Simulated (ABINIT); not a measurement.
# LaN (P4/nmm) in ABINIT: reference runs

Aim: a first look at LaN with PBE, on the cell as given and on a disturbed one.

Everything below comes from runs of ABINIT 10.8.3 (patched build). Logs are shortened: lines on timing, memory, paths and dates and some standing lists are left out, and cuts for length are marked. The log counts tension as positive stress, the text compression.

### 1 The structure

It takes space group P4/nmm (No. 129, tetragonal). The conventional cell has a = 4.458 Å, b = 4.458 Å, c = 3.756 Å, α = 90.00°, β = 90.00°, γ = 90.00°. La (site symmetry 4mm) has 4 N at 2.44 Å as nearest neighbours. N (site symmetry -4m2) is surrounded by 4 La at 2.44 Å.

The cell comes from a database or a generator and needn't be the stable form of this composition.

### 2 Single point, PBE

Contents of run.abi:

```
pp_dirpath "./"
pseudos "La.GGA_PBE-JTH.xml, N.GGA_PBE-JTH.xml"

acell 3*1.0
rprim
     8.4253155808     0.0000000000     0.0000000000
     0.0000000000     8.4253155808     0.0000000000
     0.0000000000     0.0000000000     7.0980173042
ntypat 2
znucl 57 7
natom 4
typat 1 1 2 2
xred
     0.0000000000     0.5000000000     0.7385100000
     0.5000000000     0.0000000000     0.2614900000
     0.0000000000     0.0000000000     0.0000000000
     0.5000000000     0.5000000000     0.0000000000

ecut 26.0
pawecutdg 48.0

kptopt 1
ngkpt 6 6 7
nshiftk 1
shiftk 0.0 0.0 0.0

ixc 11

nband 23
occopt 3
tsmear 0.05 eV

nstep 100
tolvrs 1.0e-9

iomode 3
prtwf 0
prtden 0
prteig 0
prtebands 0
enunit 1
```

Potentials or basis: JTH PAW PBE v2.0.

Started as:

```
abinit run.abi > log 2>&1
```

run.abo:

```text
.Version 10.8.3 of ABINIT
 Symmetries : space group P4/n m m (#129); Bravais tP (primitive tetrag.)
================================================================================
 Values of the parameters that define the memory need of the present run
     intxc =       0    ionmov =       0      iscf =      17    lmnmax =      32
     lnmax =       8     mgfft =      40  mpssoang =       4    mqgrid =    3001
     natom =       4  nloc_mem =       2    nspden =       1   nspinor =       1
    nsppol =       1      nsym =      16    n1xccc =       1    ntypat =       2
    occopt =       3   xclevel =       2
       mpw =        3228          nfft =       57600          nkpt =          40
 PAW method is used; the additional fine FFT grid is defined by:
   mgfftf=        54    nfftf =    139968
================================================================================
================================================================================

--------------------------------------------------------------------------------
------------- Echo of variables that govern the present computation ------------
--------------------------------------------------------------------------------
 -outvars: echo values of preprocessed input variables --------
            acell      1.0000000000E+00  1.0000000000E+00  1.0000000000E+00 Bohr
              amu      1.38905500E+02  1.40067400E+01
             ecut      2.60000000E+01 Hartree
           enunit           1
              ixc          11
         kptrlatt        6    0    0      0    6    0      0    0    7
          kptrlen      4.96861211E+01
            natom           4
            nband          23
            ngfft          40      40      36
          ngfftdg          54      54      48
             nkpt          40
            nstep         100
             nsym          16
           ntypat           2
           occopt           3
        pawecutdg      4.80000000E+01 Hartree
         pawxcdev           0
           prtden           0
        prtebands           0
           prteig           0
            prtwf           0
            rprim      8.4253155808E+00  0.0000000000E+00  0.0000000000E+00
                       0.0000000000E+00  8.4253155808E+00  0.0000000000E+00
                       0.0000000000E+00  0.0000000000E+00  7.0980173042E+00
          spgroup         129
           tolvrs      1.00000000E-09
           tsmear      1.83746611E-03 Hartree
            typat      1  1  2  2
           useylm           1
           xangst      0.0000000000E+00  2.2292424985E+00  2.7739240557E+00
                       2.2292424985E+00  0.0000000000E+00  9.8218494174E-01
                       0.0000000000E+00  0.0000000000E+00  0.0000000000E+00
                       2.2292424985E+00  2.2292424985E+00  0.0000000000E+00
            xcart      0.0000000000E+00  4.2126577904E+00  5.2419567593E+00
                       4.2126577904E+00  0.0000000000E+00  1.8560605449E+00
                       0.0000000000E+00  0.0000000000E+00  0.0000000000E+00
                       4.2126577904E+00  4.2126577904E+00  0.0000000000E+00
             xred      0.0000000000E+00  5.0000000000E-01  7.3851000000E-01
                       5.0000000000E-01  0.0000000000E+00  2.6149000000E-01
                       0.0000000000E+00  0.0000000000E+00  0.0000000000E+00
                       5.0000000000E-01  5.0000000000E-01  0.0000000000E+00
            znucl       57.00000    7.00000

================================================================================

 chkinp: Checking input parameters for consistency.

================================================================================
== DATASET  1 ==================================================================

--- !DatasetInfo
iteration_state: {dtset: 1, }
dimensions: {natom: 4, nkpt: 40, mband: 23, nsppol: 1, nspinor: 1, nspden: 1, mpw: 3228, }
cutoff_energies: {ecut:  26.0, pawecutdg:  48.0, }
electrons: {nelect:   3.20000000E+01, charge:   0.00000000E+00, occopt:   3.00000000E+00, tsmear:   1.83746611E-03, }
meta: {optdriver: 0, ionmov: 0, optcell: 0, iscf: 17, paral_kgb: 0, }
...

 Exchange-correlation functional for the present dataset will be:
  GGA: Perdew-Burke-Ernzerhof functional - ixc=11
  J.P.Perdew, K.Burke, M.Ernzerhof, PRL 77, 3865 (1996)

 Real(R)+Recip(G) space primitive vectors, cartesian coordinates (Bohr,Bohr^-1):
 R(1)=  8.4253156  0.0000000  0.0000000  G(1)=  0.1186899  0.0000000  0.0000000
 R(2)=  0.0000000  8.4253156  0.0000000  G(2)=  0.0000000  0.1186899  0.0000000
 R(3)=  0.0000000  0.0000000  7.0980173  G(3)=  0.0000000  0.0000000  0.1408844
 Unit cell volume ucvol=  5.0385945E+02 bohr^3
 Angles (23,13,12)=  9.00000000E+01  9.00000000E+01  9.00000000E+01 degrees

 Coarse grid specifications (used for wave-functions):

 getcut: wavevector=  0.0000  0.0000  0.0000  ngfft=  40  40  36
[... 83 lines left out ...]
- [  5.0000E-01,   5.0000E-01,   0.0000E+00,  N]
cartesian_forces: # hartree/bohr
- [  5.99230942E-30,   5.99230942E-30,  -8.20154825E-04, ]
- [ -5.99230942E-30,  -5.99230942E-30,   8.20154825E-04, ]
- [ -0.00000000E+00,  -0.00000000E+00,  -4.44552822E-30, ]
- [ -0.00000000E+00,  -0.00000000E+00,   2.66731693E-30, ]
force_length_stats: {min:   2.66731693E-30, max:   8.20154825E-04, mean:   4.10077412E-04, }
...

 Integrated electronic density in atomic spheres:
 ------------------------------------------------
 Atom  Sphere_radius  Integrated_density
    1        2.51647          8.04524524
    2        2.51647          8.04524524
    3        1.20497          2.51424224
    4        1.20497          2.51424224

================================================================================

 ----iterations are completed or convergence reached----

 Mean square residual over all n,k,spin=   40.952E-08; max=  34.966E-06
 reduced coordinates (array xred) for    4 atoms
       0.000000000000      0.500000000000      0.738510000000
       0.500000000000      0.000000000000      0.261490000000
       0.000000000000      0.000000000000      0.000000000000
       0.500000000000      0.500000000000      0.000000000000
 rms dE/dt=  2.3766E-03; max dE/dt=  5.8215E-03; dE/dt below (all hartree)
    1      -0.000000000000     -0.000000000000      0.005821473139
    2       0.000000000000      0.000000000000     -0.005821473139
    3       0.000000000000      0.000000000000      0.000000000000
    4       0.000000000000      0.000000000000     -0.000000000000

 cartesian coordinates (angstrom) at end:
    1      0.00000000000000     2.22924249850032     2.77392405569173
    2      2.22924249850032     0.00000000000000     0.98218494173787
    3      0.00000000000000     0.00000000000000     0.00000000000000
    4      2.22924249850032     2.22924249850032     0.00000000000000

 cartesian forces (hartree/bohr) at end:
    1      0.00000000000000     0.00000000000000    -0.00082015482490
    2     -0.00000000000000    -0.00000000000000     0.00082015482490
    3     -0.00000000000000    -0.00000000000000    -0.00000000000000
    4     -0.00000000000000    -0.00000000000000     0.00000000000000
 frms,max,avg= 3.3482681E-04 8.2015482E-04   0.000E+00  0.000E+00  0.000E+00 h/b

 cartesian forces (eV/Angstrom) at end:
    1      0.00000000000000     0.00000000000000    -0.04217405677561
    2     -0.00000000000000    -0.00000000000000     0.04217405677561
    3     -0.00000000000000    -0.00000000000000    -0.00000000000000
    4     -0.00000000000000    -0.00000000000000     0.00000000000000
 frms,max,avg= 1.7217487E-02 4.2174057E-02   0.000E+00  0.000E+00  0.000E+00 e/A
 length scales=  1.000000000000  1.000000000000  1.000000000000 bohr
              =  0.529177210544  0.529177210544  0.529177210544 angstroms
 Fermi (or HOMO) energy (eV) =   5.59839   Average Vxc (eV)= -10.93061
 Eigenvalues (   eV  ) for nkpt=  40  k points:
 kpt#   1, nband= 23, wtk=  0.00397, kpt=  0.0000  0.0000  0.0000 (reduced coord)
 -26.60419  -26.20488  -10.89718  -10.89718  -10.78780   -9.70680   -9.70680   -9.63672
  -7.54667   -6.76030    1.86396    3.54084    3.54084    3.61430    4.47120    4.47120
   6.41341    6.50282    7.31024    8.06281    8.09568    8.09598    8.25615
 prteigrs : prtvol=0 or 1, do not print more k-points.

--- !EnergyTerms
iteration_state     : {dtset: 1, }
comment             : Components of total free energy in Hartree
kinetic             :  3.14161852066916E+01
hartree             :  1.06426004818049E+01
xc                  : -2.64541791526777E+01
Ewald energy        : -7.74606921740157E+01
psp_core            :  8.46498367174913E+00
local_psp           : -3.59909829400555E+01
PAW spherical_terms :  5.14107441975021E+00
internal            : -8.42410104867531E+01
'-kT*entropy'       : -8.41660225880964E-11
total_energy        : -8.42410104868372E+01
total_energy_eV     : -2.29231467410906E+03
...

--- !EnergyTermsDC
iteration_state     : {dtset: 1, }
comment             : '"Double-counting" decomposition of free energy'
band_energy         : -8.04076327133516E+00
Ewald energy        : -7.74606921740157E+01
psp_core            :  8.46498367174913E+00
xc_dc               : -1.36880503529924E+01
PAW spherical_terms :  6.48351562339618E+00
internal            : -8.42410065031980E+01
'-kT*entropy'       : -8.41660225880964E-11
total_energy_dc     : -8.42410065032821E+01
total_energy_dc_eV  : -2.29231456571101E+03
...

--- !EnergyTermsWithPAWCore
iteration_state     : {dtset: 1, }
comment             : 'Components of total free energy, including PAW core contributions'
Total energy        : -1.70966165684834E+04
Total energy DC     : -1.70966165644999E+04
Total energy (eV)   : -4.65222636944441E+05
Total energy DC (eV): -4.65222636836043E+05
...

 Cartesian components of stress tensor (hartree/bohr^3)
  sigma(1 1)= -2.82189622E-05  sigma(3 2)=  0.00000000E+00
  sigma(2 2)= -2.82189622E-05  sigma(3 1)=  0.00000000E+00
  sigma(3 3)= -2.05553879E-05  sigma(2 1)=  0.00000000E+00

-Cartesian components of stress tensor (GPa)         [Pressure=  7.5507E-01 GPa]
- sigma(1 1)= -8.30230532E-01  sigma(3 2)=  0.00000000E+00
- sigma(2 2)= -8.30230532E-01  sigma(3 1)=  0.00000000E+00
- sigma(3 3)= -6.04760392E-01  sigma(2 1)=  0.00000000E+00

== END DATASET(S) ==============================================================
================================================================================

 -outvars: echo values of variables after computation  --------
            acell      1.0000000000E+00  1.0000000000E+00  1.0000000000E+00 Bohr
           etotal     -8.4241006503E+01
            fcart      5.9923094215E-30  5.9923094215E-30 -8.2015482490E-04
                      -5.9923094215E-30 -5.9923094215E-30  8.2015482490E-04
                      -0.0000000000E+00 -0.0000000000E+00 -4.4455282168E-30
                      -0.0000000000E+00 -0.0000000000E+00  2.6673169301E-30
            rprim      8.4253155808E+00  0.0000000000E+00  0.0000000000E+00
                       0.0000000000E+00  8.4253155808E+00  0.0000000000E+00
                       0.0000000000E+00  0.0000000000E+00  7.0980173042E+00
           strten     -2.8218962201E-05 -2.8218962201E-05 -2.0555387915E-05
                       0.0000000000E+00  0.0000000000E+00  0.0000000000E+00
           xangst      0.0000000000E+00  2.2292424985E+00  2.7739240557E+00
                       2.2292424985E+00  0.0000000000E+00  9.8218494174E-01
                       0.0000000000E+00  0.0000000000E+00  0.0000000000E+00
                       2.2292424985E+00  2.2292424985E+00  0.0000000000E+00
             xred      0.0000000000E+00  5.0000000000E-01  7.3851000000E-01
                       5.0000000000E-01  0.0000000000E+00  2.6149000000E-01
                       0.0000000000E+00  0.0000000000E+00  0.0000000000E+00
                       5.0000000000E-01  5.0000000000E-01  0.0000000000E+00
 Calculation completed.
```

Wall time 2.5 min (1 thread of Arm Neoverse V1, shared host); peak memory 0.24 GiB.

Results:

```yaml
Free_energy: -2292.3146 eV
Pressure: 0.8 GPa
Largest_force: 0.042 eV/Å
Band_gap_on_the_k_mesh: 1.68 eV, indirect (least direct gap 1.94 eV)
Valence_electrons_inside_the_program's_atomic_spheres: La 8.05; N 2.51
```

Forces in eV/Å, atoms in the order of the input:
```
La   0.000  0.000 -0.042
La   0.000  0.000  0.042
N    0.000  0.000  0.000
N    0.000  0.000  0.000
```

Stress tensor (GPa, compression positive):
```
0.83 0.00 0.00
0.00 0.83 0.00
0.00 0.00 0.60
```

Levels at points of the mesh, in eV from the valence-band top:
| k point | band 13 | band 14 | band 15 | band 16 | band 17 | band 18 | band 19 | band 20 |
| --- | --- | --- | --- | --- | --- | --- | --- | --- |
| (0.00, 0.00, 0.00) | -1.19 | -1.12 | -0.26 | -0.26 | 1.68 | 1.77 | 2.58 | 3.33 |
| (0.50, 0.00, 0.00) | -1.10 | -1.10 | -1.00 | -1.00 | 1.86 | 1.86 | 2.74 | 2.74 |
| (0.50, 0.50, 0.00) | -1.40 | -1.40 | -0.56 | -0.56 | 1.81 | 1.81 | 2.45 | 2.45 |

Caveat: spin-orbit coupling is left out, which moves the levels of the heavy elements; an odd mesh through Γ misses points on the zone boundary, where band edges often lie.

### 3 Single point, PBE (atoms moved at random, drawn with an rms of 0.05 Å)

Contents of run.abi:

```
# Pseudopotentials
pp_dirpath "./"
pseudos "La.GGA_PBE-JTH.xml, N.GGA_PBE-JTH.xml"

# Structure
acell 3*1.0 Angstrom
rprim
     4.4584850000     0.0000000000     0.0000000000
     0.0000000000     4.4584850000     0.0000000000
     0.0000000000     0.0000000000     3.7561090000
ntypat 2
znucl 57 7
natom 4
typat 1 1 2 2
xred
    -0.0024790000     0.5135590000     0.7303390000
     0.4911220000     0.0010710000     0.2619720000
     0.0023210000     0.0073420000     0.0088620000
     0.4945280000     0.4884740000     0.0153790000
chkprim 0
chksymtnons 0
tolsym 1.0e-6

# Plane-wave basis
ecut 26.0
pawecutdg 48.0

# k points
kptopt 1
ngkpt 6 6 7
nshiftk 1
shiftk 0.0 0.0 0.0

# Exchange and correlation
ixc 11

# Bands and occupations
nband 23
occopt 3
tsmear 0.05 eV

# SCF cycle
nstep 100
tolvrs 1.0e-9

# Output
iomode 3
prtwf 0
prteig 0
prtebands 0
prtden 1
prtvha 1
prtvclmb 1
prtpot 1
```

Potentials or basis: JTH PAW PBE v2.0.

Started as:

```
abinit run.abi > log 2>&1
```

Run time: 9.3 min. Hardware: 1 thread of Arm Neoverse V1, shared host; peak memory 0.49 GiB.

It converged, with:

```
Free energy                                           : -2292.2539 eV
Pressure                                              : 0.2 GPa
Largest force                                         : 0.683 eV/Å
Band gap on the k mesh                                : 1.67 eV, indirect (least direct gap 1.91 eV)
Valence electrons inside the program's atomic spheres : La 8.02, 8.08; N 2.51, 2.50
```

Forces in eV/Å, atoms in the order of the input:
```
La  -0.079 -0.473  0.454
La   0.237  0.170  0.220
N   -0.228 -0.270 -0.309
N    0.070  0.574 -0.365
```

Stress tensor (GPa, compression positive):
```
 0.15  0.12  0.52
 0.12  0.74  0.50
 0.52  0.50 -0.39
```

Levels at points of the mesh, in eV from the valence-band top:
| k point | band 12 | band 13 | band 14 | band 15 | band 16 | band 17 | band 18 | band 19 | band 20 | band 21 |
| --- | --- | --- | --- | --- | --- | --- | --- | --- | --- | --- |
| (0.00, 0.00, 0.00) | -1.25 | -1.24 | -1.10 | -0.28 | -0.23 | 1.68 | 1.81 | 2.49 | 3.12 | 3.27 |
| (0.50, 0.00, 0.00) | -2.02 | -1.20 | -1.13 | -0.96 | -0.86 | 1.75 | 2.02 | 2.65 | 2.72 | 2.81 |
| (0.00, 0.50, 0.00) | -1.97 | -1.22 | -1.16 | -1.06 | -0.85 | 1.75 | 2.04 | 2.64 | 2.71 | 2.77 |
| (0.50, 0.50, 0.00) | -2.85 | -1.50 | -1.22 | -0.60 | -0.60 | 1.67 | 2.02 | 2.47 | 2.48 | 3.38 |

Caveat: spin-orbit coupling is left out, which moves the levels of the heavy elements; an odd mesh through Γ misses points on the zone boundary, where band edges often lie.
